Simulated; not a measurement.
All numbers below come from DFT PBE, scalar-relativistic, plane waves, PAW.

Structure of ZrO$_{2}$:

```
CELL_PARAMETERS angstrom
5.32381 0.00000 0.00000
0.00000 5.09790 0.00000
0.00000 0.00000 5.12785
ATOMIC_POSITIONS crystal
Zr 0.96937 0.73423 0.75013
Zr 0.03063 0.26577 0.25013
Zr 0.46937 0.26577 0.75013
Zr 0.53063 0.73423 0.25013
O 0.63548 0.93491 0.89533
O 0.36452 0.06509 0.39533
O 0.13548 0.06509 0.89533
O 0.86452 0.93491 0.39533
O 0.77396 0.46536 0.99855
O 0.22604 0.53464 0.49855
O 0.27396 0.53464 0.99855
O 0.72604 0.46536 0.49855
```

Cutoff 420 eV; k points 4×6×6 on the computed 12-atom cell (Γ-centred); Gaussian smearing, width 0.02 eV; no spin polarisation.

Levels along Γ–X–S–Y–Γ–Z–U–R–T–Z | X–U | Y–T | S–R, in eV from a zero inside the gap, sorted by energy at each point. Points in fractions of the primitive reciprocal vectors: Γ (0.000 0.000 0.000), X (0.500 0.000 0.000), S (0.500 0.500 0.000), Y (0.000 0.500 0.000), Z (0.000 0.000 0.500), U (0.500 0.000 0.500), R (0.500 0.500 0.500), T (0.000 0.500 0.500).
| point | k (1/Å, with 2π) | band 45 | band 46 | band 47 | band 48 | band 49 | band 50 | band 51 |
| --- | --- | --- | --- | --- | --- | --- | --- | --- |
| Γ | 0.000 | -2.69 | -2.18 | -2.05 | -1.93 | 2.43 | 2.43 | 2.67 |
| - | 0.118 | -2.66 | -2.19 | -2.15 | -1.98 | 2.44 | 2.44 | 2.69 |
| - | 0.236 | -2.59 | -2.37 | -2.23 | -2.12 | 2.46 | 2.48 | 2.75 |
| - | 0.354 | -2.65 | -2.42 | -2.28 | -2.26 | 2.50 | 2.53 | 2.82 |
| - | 0.472 | -2.67 | -2.46 | -2.35 | -2.30 | 2.54 | 2.55 | 2.88 |
| X | 0.590 | -2.58 | -2.58 | -2.33 | -2.33 | 2.56 | 2.56 | 2.93 |
| - | 0.713 | -2.55 | -2.55 | -2.36 | -2.36 | 2.50 | 2.50 | 2.92 |
| - | 0.837 | -2.55 | -2.55 | -2.40 | -2.40 | 2.41 | 2.41 | 2.82 |
| - | 0.960 | -2.57 | -2.57 | -2.40 | -2.40 | 2.33 | 2.33 | 2.67 |
| - | 1.083 | -2.60 | -2.60 | -2.40 | -2.40 | 2.28 | 2.28 | 2.54 |
| S | 1.206 | -2.62 | -2.62 | -2.39 | -2.39 | 2.26 | 2.26 | 2.49 |
| - | 1.324 | -2.73 | -2.63 | -2.38 | -2.31 | 2.21 | 2.31 | 2.38 |
| - | 1.442 | -2.72 | -2.71 | -2.35 | -2.19 | 2.11 | 2.33 | 2.34 |
| - | 1.560 | -2.66 | -2.48 | -2.33 | -2.08 | 2.01 | 2.33 | 2.37 |
| - | 1.678 | -2.63 | -2.33 | -2.24 | -2.04 | 1.95 | 2.33 | 2.41 |
| Y | 1.796 | -2.63 | -2.33 | -2.10 | -2.06 | 1.93 | 2.33 | 2.43 |
| - | 1.920 | -2.68 | -2.37 | -2.08 | -2.08 | 1.98 | 2.37 | 2.47 |
| - | 2.043 | -2.70 | -2.46 | -2.12 | -2.02 | 2.11 | 2.48 | 2.58 |
| - | 2.166 | -2.63 | -2.53 | -2.12 | -1.97 | 2.31 | 2.54 | 2.57 |
| - | 2.289 | -2.66 | -2.31 | -2.08 | -1.94 | 2.45 | 2.47 | 2.57 |
| Γ | 2.413 | -2.69 | -2.18 | -2.05 | -1.93 | 2.43 | 2.43 | 2.67 |
| - | 2.535 | -2.79 | -2.21 | -2.07 | -1.96 | 2.36 | 2.43 | 2.67 |
| - | 2.658 | -2.78 | -2.24 | -2.10 | -2.02 | 2.22 | 2.44 | 2.62 |
| - | 2.780 | -2.57 | -2.25 | -2.15 | -2.09 | 2.10 | 2.44 | 2.47 |
| - | 2.903 | -2.40 | -2.26 | -2.18 | -2.15 | 2.04 | 2.22 | 2.51 |
| Z | 3.025 | -2.30 | -2.30 | -2.18 | -2.18 | 2.07 | 2.07 | 2.58 |
| - | 3.143 | -2.31 | -2.31 | -2.21 | -2.21 | 2.09 | 2.09 | 2.61 |
| - | 3.261 | -2.36 | -2.36 | -2.30 | -2.30 | 2.15 | 2.15 | 2.67 |
| - | 3.379 | -2.44 | -2.44 | -2.44 | -2.44 | 2.25 | 2.25 | 2.71 |
| - | 3.497 | -2.58 | -2.58 | -2.53 | -2.53 | 2.38 | 2.38 | 2.65 |
| U | 3.615 | -2.60 | -2.60 | -2.60 | -2.60 | 2.53 | 2.53 | 2.53 |
| - | 3.739 | -2.68 | -2.68 | -2.52 | -2.52 | 2.38 | 2.38 | 2.62 |
| - | 3.862 | -2.73 | -2.73 | -2.48 | -2.48 | 2.23 | 2.23 | 2.62 |
| - | 3.985 | -2.76 | -2.76 | -2.53 | -2.53 | 2.11 | 2.11 | 2.48 |
| - | 4.109 | -2.79 | -2.79 | -2.64 | -2.64 | 2.07 | 2.07 | 2.28 |
| R | 4.232 | -2.75 | -2.75 | -2.75 | -2.75 | 2.13 | 2.13 | 2.13 |
| - | 4.350 | -2.79 | -2.79 | -2.64 | -2.64 | 2.04 | 2.04 | 2.20 |
| - | 4.468 | -2.80 | -2.80 | -2.50 | -2.50 | 2.00 | 2.00 | 2.25 |
| - | 4.586 | -2.81 | -2.81 | -2.39 | -2.39 | 1.99 | 1.99 | 2.28 |
| - | 4.704 | -2.82 | -2.82 | -2.31 | -2.31 | 2.01 | 2.01 | 2.29 |
| T | 4.822 | -2.82 | -2.82 | -2.29 | -2.29 | 2.03 | 2.03 | 2.29 |
| - | 4.945 | -2.81 | -2.81 | -2.27 | -2.27 | 2.00 | 2.00 | 2.36 |
| - | 5.068 | -2.69 | -2.69 | -2.22 | -2.22 | 1.98 | 1.98 | 2.47 |
| - | 5.192 | -2.50 | -2.50 | -2.19 | -2.19 | 2.00 | 2.00 | 2.54 |
| - | 5.315 | -2.36 | -2.36 | -2.18 | -2.18 | 2.05 | 2.05 | 2.57 |
| Z | 5.438 | -2.30 | -2.30 | -2.18 | -2.18 | 2.07 | 2.07 | 2.58 |
| X | 5.438 | -2.58 | -2.58 | -2.33 | -2.33 | 2.56 | 2.56 | 2.93 |
| - | 5.561 | -2.57 | -2.57 | -2.36 | -2.36 | 2.53 | 2.53 | 2.94 |
| - | 5.683 | -2.67 | -2.67 | -2.38 | -2.38 | 2.47 | 2.47 | 2.93 |
| - | 5.806 | -2.73 | -2.73 | -2.41 | -2.41 | 2.42 | 2.42 | 2.82 |
| - | 5.928 | -2.70 | -2.70 | -2.49 | -2.49 | 2.44 | 2.44 | 2.66 |
| U | 6.051 | -2.60 | -2.60 | -2.60 | -2.60 | 2.53 | 2.53 | 2.53 |
| Y | 6.051 | -2.63 | -2.33 | -2.10 | -2.06 | 1.93 | 2.33 | 2.43 |
| - | 6.173 | -2.63 | -2.38 | -2.13 | -2.07 | 1.99 | 2.31 | 2.37 |
| - | 6.296 | -2.64 | -2.53 | -2.18 | -2.11 | 2.12 | 2.23 | 2.26 |
| - | 6.418 | -2.71 | -2.69 | -2.25 | -2.17 | 2.09 | 2.19 | 2.22 |
| - | 6.541 | -2.82 | -2.76 | -2.29 | -2.24 | 2.02 | 2.11 | 2.22 |
| T | 6.663 | -2.82 | -2.82 | -2.29 | -2.29 | 2.03 | 2.03 | 2.29 |
| S | 6.663 | -2.62 | -2.62 | -2.39 | -2.39 | 2.26 | 2.26 | 2.49 |
| - | 6.786 | -2.66 | -2.66 | -2.42 | -2.42 | 2.22 | 2.22 | 2.52 |
| - | 6.908 | -2.82 | -2.82 | -2.47 | -2.47 | 2.14 | 2.14 | 2.58 |
| - | 7.031 | -2.98 | -2.98 | -2.53 | -2.53 | 2.06 | 2.06 | 2.49 |
| - | 7.154 | -2.90 | -2.90 | -2.62 | -2.62 | 2.04 | 2.04 | 2.29 |
| R | 7.276 | -2.75 | -2.75 | -2.75 | -2.75 | 2.13 | 2.13 | 2.13 |

This form isn't the usual stable structure of the compound.

Cost: 1 run of about 3.9 core-minutes, on Intel Xeon Platinum 8259CL (Skylake/Cascade Lake) (shared hosts).